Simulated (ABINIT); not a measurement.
# TiSi (Cmmm) in ABINIT: further runs, part 2 of 2

ABINIT 10.8.3 (patched build). Earlier steps stand in the parts before.

### 5 Single point, PBE

Input file run.abi:

```
# Pseudopotentials
pp_dirpath "./"
pseudos "Ti.upf, Si.upf"

# Structure
acell 2.7897730971 2.7897730971 3.803934 Angstrom
rprim
     0.6510128017    -0.7590667507     0.0000000000
     0.6510128017     0.7590667507     0.0000000000
     0.0000000000     0.0000000000     1.0000000000
ntypat 2
znucl 22 14
natom 2
typat 1 2
xred
     0.5000000000     0.5000000000     0.0000000000
     0.0000000000     0.0000000000     0.5000000000
chkprim 0
chksymtnons 0
tolsym 1.0e-6

# Plane-wave basis
ecut 42.0

# k points
kptopt 1
ngkpt 10 10 7
nshiftk 1
shiftk 0.0 0.0 0.0

# Exchange and correlation
ixc 11

# Bands and occupations
nband 12
occopt 3
tsmear 0.05 eV

# SCF cycle
nstep 100
tolvrs 1.0e-10

# Output
iomode 3
prtwf 0
prtden 0
prteig 0
prtebands 0
enunit 2
```

Potentials or basis: PseudoDojo NC SR PBE v0.5 stringent.

On the command line:

```console
$ abinit run.abi > log 2>&1
```

run.abo:

```text
.Version 10.8.3 of ABINIT
 Symmetries : space group Cm m m (# 65); Bravais oC (1-face-center ortho.)
================================================================================
 Values of the parameters that define the memory need of the present run
     intxc =       0    ionmov =       0      iscf =       7    lmnmax =       6
     lnmax =       6     mgfft =      45  mpssoang =       3    mqgrid =    3001
     natom =       2  nloc_mem =       1    nspden =       1   nspinor =       1
    nsppol =       1      nsym =       8    n1xccc =    2501    ntypat =       2
    occopt =       3   xclevel =       2
       mpw =        2588          nfft =       46080          nkpt =         124
================================================================================
================================================================================

--------------------------------------------------------------------------------
------------- Echo of variables that govern the present computation ------------
--------------------------------------------------------------------------------
 -outvars: echo values of preprocessed input variables --------
            acell      5.2719071069E+00  5.2719071069E+00  7.1883934610E+00 Bohr
              amu      4.78800000E+01  2.80855000E+01
          chkprim           0
      chksymtnons           0
             ecut      4.20000000E+01 Hartree
           enunit           2
                       outvar_i_n : Printing only first  50 k-points.
              ixc          11
                       outvar_i_n : Printing only first  50 k-points.
         kptrlatt       10    0    0      0   10    0      0    0    7
          kptrlen      5.03187542E+01
            natom           2
            nband          12
            ngfft          32      32      45
             nkpt         124
            nstep         100
             nsym           8
           ntypat           2
                       prtocc : prtvol=0, do not print more k-points.
           occopt           3
           prtden           0
        prtebands           0
           prteig           0
            prtwf           0
            rprim      6.5101280170E-01 -7.5906675070E-01  0.0000000000E+00
                       6.5101280170E-01  7.5906675070E-01  0.0000000000E+00
                       0.0000000000E+00  0.0000000000E+00  1.0000000000E+00
          spgroup          65
           tolsym      1.00000000E-06
           tolvrs      1.00000000E-10
           tsmear      1.83746611E-03 Hartree
            typat      1  2
                       outvars : Printing only first  50 k-points.
           xangst      1.8161780001E+00  0.0000000000E+00  0.0000000000E+00
                       0.0000000000E+00  0.0000000000E+00  1.9019670000E+00
            xcart      3.4320790160E+00  0.0000000000E+00  0.0000000000E+00
                       0.0000000000E+00  0.0000000000E+00  3.5941967305E+00
             xred      5.0000000000E-01  5.0000000000E-01  0.0000000000E+00
                       0.0000000000E+00  0.0000000000E+00  5.0000000000E-01
            znucl       22.00000   14.00000

================================================================================

 chkinp: Checking input parameters for consistency.

================================================================================
== DATASET  1 ==================================================================

--- !DatasetInfo
iteration_state: {dtset: 1, }
dimensions: {natom: 2, nkpt: 124, mband: 12, nsppol: 1, nspinor: 1, nspden: 1, mpw: 2588, }
cutoff_energies: {ecut:  42.0, pawecutdg:  -1.0, }
electrons: {nelect:   1.60000000E+01, charge:   0.00000000E+00, occopt:   3.00000000E+00, tsmear:   1.83746611E-03, }
meta: {optdriver: 0, ionmov: 0, optcell: 0, iscf: 7, paral_kgb: 0, }
...

 Exchange-correlation functional for the present dataset will be:
  GGA: Perdew-Burke-Ernzerhof functional - ixc=11
[... 63 lines left out ...]
etotal    :  -6.36261195E+01
entropy   :   0.00000000E+00
fermie    :   3.69038789E-01
cartesian_stress_tensor: # hartree/bohr^3
- [  1.11817506E-05,   0.00000000E+00,   0.00000000E+00, ]
- [  0.00000000E+00,   2.69085190E-06,   0.00000000E+00, ]
- [  0.00000000E+00,   0.00000000E+00,  -1.63796811E-05, ]
pressure_GPa:   2.4587E-02
xred      :
- [  5.0000E-01,   5.0000E-01,   0.0000E+00, Ti]
- [  0.0000E+00,   0.0000E+00,   5.0000E-01, Si]
cartesian_forces: # hartree/bohr
- [ -0.00000000E+00,  -0.00000000E+00,  -0.00000000E+00, ]
- [ -0.00000000E+00,  -0.00000000E+00,  -0.00000000E+00, ]
force_length_stats: {min:   0.00000000E+00, max:   0.00000000E+00, mean:   0.00000000E+00, }
...

 Integrated electronic density in atomic spheres:
 ------------------------------------------------
 Atom  Sphere_radius  Integrated_density
    1        2.00000          9.59871047
    2        2.00000          1.73077335
================================================================================

 ----iterations are completed or convergence reached----

 Mean square residual over all n,k,spin=   35.068E-07; max=  67.507E-05
 reduced coordinates (array xred) for    2 atoms
       0.500000000000      0.500000000000      0.000000000000
       0.000000000000      0.000000000000      0.500000000000
 rms dE/dt=  0.0000E+00; max dE/dt=  0.0000E+00; dE/dt below (all hartree)
    1       0.000000000000      0.000000000000      0.000000000000
    2       0.000000000000      0.000000000000      0.000000000000

 cartesian coordinates (angstrom) at end:
    1      1.81617800005036     0.00000000000000     0.00000000000000
    2      0.00000000000000     0.00000000000000     1.90196700000000

 cartesian forces (hartree/bohr) at end:
    1     -0.00000000000000    -0.00000000000000    -0.00000000000000
    2     -0.00000000000000    -0.00000000000000    -0.00000000000000
 frms,max,avg= 0.0000000E+00 0.0000000E+00   0.000E+00  0.000E+00  0.000E+00 h/b

 cartesian forces (eV/Angstrom) at end:
    1     -0.00000000000000    -0.00000000000000    -0.00000000000000
    2     -0.00000000000000    -0.00000000000000    -0.00000000000000
 frms,max,avg= 0.0000000E+00 0.0000000E+00   0.000E+00  0.000E+00  0.000E+00 e/A
 length scales=  5.271907106945  5.271907106945  7.188393461029 bohr
              =  2.789773097100  2.789773097100  3.803934000000 angstroms
 Fermi (or HOMO) energy (hartree) =   0.36904   Average Vxc (hartree)=  -0.42994
 Eigenvalues (hartree) for nkpt= 124  k points:
 kpt#   1, nband= 12, wtk=  0.00143, kpt=  0.0000  0.0000  0.0000 (reduced coord)
  -1.71356   -0.84676   -0.83182   -0.82790   -0.06055    0.28210    0.30865    0.32875
   0.43127    0.45605    0.47701    0.56015
      occupation numbers for kpt#   1
   2.00000    2.00000    2.00000    2.00000    2.00000    2.00000    2.00000    2.00000
   0.00000    0.00000    0.00000    0.00000
 prteigrs : prtvol=0 or 1, do not print more k-points.

 Fermi (or HOMO) energy (eV) =  10.04206   Average Vxc (eV)= -11.69929
 Eigenvalues (   eV  ) for nkpt= 124  k points:
 kpt#   1, nband= 12, wtk=  0.00143, kpt=  0.0000  0.0000  0.0000 (reduced coord)
 -46.62828  -23.04165  -22.63499  -22.52836   -1.64776    7.67622    8.39883    8.94566
  11.73545   12.40962   12.98016   15.24253
 prteigrs : prtvol=0 or 1, do not print more k-points.

--- !EnergyTerms
iteration_state     : {dtset: 1, }
comment             : Components of total free energy in Hartree
kinetic             :  2.52387779533407E+01
hartree             :  1.49881675504443E+01
xc                  : -1.03609031432728E+01
Ewald energy        : -4.50376708147465E+01
psp_core            :  1.94675106832476E+00
local_psp           : -5.14908050320982E+01
non_local_psp       :  1.08988420348138E+00
internal            : -6.36257982145265E+01
'-kT*entropy'       : -3.21294820946535E-04
total_energy        : -6.36261195093474E+01
total_energy_eV     : -1.73135491330180E+03
band_energy         : -6.66763695946098E+00
...

 Cartesian components of stress tensor (hartree/bohr^3)
  sigma(1 1)=  1.11817506E-05  sigma(3 2)=  0.00000000E+00
  sigma(2 2)=  2.69085190E-06  sigma(3 1)=  0.00000000E+00
  sigma(3 3)= -1.63796811E-05  sigma(2 1)=  0.00000000E+00

-Cartesian components of stress tensor (GPa)         [Pressure=  2.4587E-02 GPa]
- sigma(1 1)=  3.28978460E-01  sigma(3 2)=  0.00000000E+00
- sigma(2 2)=  7.91675962E-02  sigma(3 1)=  0.00000000E+00
- sigma(3 3)= -4.81906855E-01  sigma(2 1)=  0.00000000E+00

== END DATASET(S) ==============================================================
================================================================================

 -outvars: echo values of variables after computation  --------
            acell      5.2719071069E+00  5.2719071069E+00  7.1883934610E+00 Bohr
           etotal     -6.3626119509E+01
            fcart     -0.0000000000E+00 -0.0000000000E+00 -0.0000000000E+00
                      -0.0000000000E+00 -0.0000000000E+00 -0.0000000000E+00
            rprim      6.5101280170E-01 -7.5906675070E-01  0.0000000000E+00
                       6.5101280170E-01  7.5906675070E-01  0.0000000000E+00
                       0.0000000000E+00  0.0000000000E+00  1.0000000000E+00
           strten      1.1181750576E-05  2.6908519030E-06 -1.6379681060E-05
                       0.0000000000E+00  0.0000000000E+00  0.0000000000E+00
           xangst      1.8161780001E+00  0.0000000000E+00  0.0000000000E+00
                       0.0000000000E+00  0.0000000000E+00  1.9019670000E+00
             xred      5.0000000000E-01  5.0000000000E-01  0.0000000000E+00
                       0.0000000000E+00  0.0000000000E+00  5.0000000000E-01
 Calculation completed.
```

It took 1.9 min on 1 thread of Arm Neoverse V1, shared host; peak memory 0.12 GiB.

What came out:

* Free energy: -1731.3549 eV
* Pressure: 0.0 GPa
* Band gap on the k mesh: none (metal or under the smearing width)
* Valence electrons inside the program's atomic spheres: Ti 9.60; Si 1.73

Levels at points of the mesh, in eV from the Fermi level:
| k point | band 4 | band 5 | band 6 | band 7 | band 8 | band 9 | band 10 | band 11 | band 12 |
| --- | --- | --- | --- | --- | --- | --- | --- | --- | --- |
| (0.00, 0.00, 0.00) | -32.57 | -11.69 | -2.37 | -1.64 | -1.10 | 1.69 | 2.37 | 2.94 | 5.20 |
| (0.50, 0.00, 0.00) | -32.58 | -7.61 | -6.29 | -2.82 | -0.80 | 1.70 | 2.36 | 4.27 | 4.82 |
| (0.50, 0.50, 0.00) | -32.95 | -5.78 | -3.72 | -1.49 | -1.22 | -0.81 | -0.28 | 2.88 | 3.17 |

### 6 Single point, PBE

run.abi, as its differences from that of step 5:

```diff
@@ -2,3 +2,3 @@
 pp_dirpath "./"
-pseudos "Ti.upf, Si.upf"
+pseudos "Ti_ONCV_PBE-1.2.upf, Si_ONCV_PBE-1.2.upf"
 
@@ -22,3 +22,3 @@
 # Plane-wave basis
-ecut 42.0
+ecut 26.0
```

Potentials or basis: SG15 NC PBE v1.2.

On the command line:

```console
$ abinit run.abi > log 2>&1
```

Run time: 57 s. Hardware: 1 thread of Arm Neoverse V1, shared host; peak memory 0.08 GiB.

The run converged. Its results:

```yaml
Free_energy: -1678.2555 eV
Pressure: 0.2 GPa
Band_gap_on_the_k_mesh: none (metal or under the smearing width)
Valence_electrons_inside_the_program's_atomic_spheres: Ti 9.58; Si 1.75
```

Stress tensor (GPa, compression positive):
```
-0.18  0.00  0.00
 0.00  0.03  0.00
 0.00  0.00  0.66
```

Levels at points of the mesh, in eV from the Fermi level:
```tsv
k point	band 4	band 5	band 6	band 7	band 8	band 9	band 10	band 11	band 12
(0.00, 0.00, 0.00)	-32.57	-11.68	-2.37	-1.63	-1.09	1.68	2.36	2.94	5.22
(0.50, 0.00, 0.00)	-32.59	-7.60	-6.27	-2.81	-0.80	1.70	2.36	4.28	4.81
(0.50, 0.50, 0.00)	-32.97	-5.78	-3.70	-1.47	-1.24	-0.82	-0.28	2.88	3.19
```

### 7 The runs side by side

```tsv
potentials or basis	cutoff (eV)	gap on the mesh (eV)	pressure (GPa)
PseudoDojo NC SR PBE v0.4.1 standard	1143	none	0.0
PseudoDojo NC SR PBE v0.4 stringent	1143	none	0.0
PseudoDojo NC SR PBE v0.5 standard	1143	none	0.0
PseudoDojo NC SR PBE v0.5 stringent	1143	none	0.0
SG15 NC PBE v1.2	707	none	0.2
```

Alike in all rows: task single point; level PBE; no spin polarisation; cell as given; k mesh 10 × 10 × 7; smearing fermi-dirac 0.05 eV.

Total energies depend on the potentials used, so only differences within one code and one set of settings carry meaning.
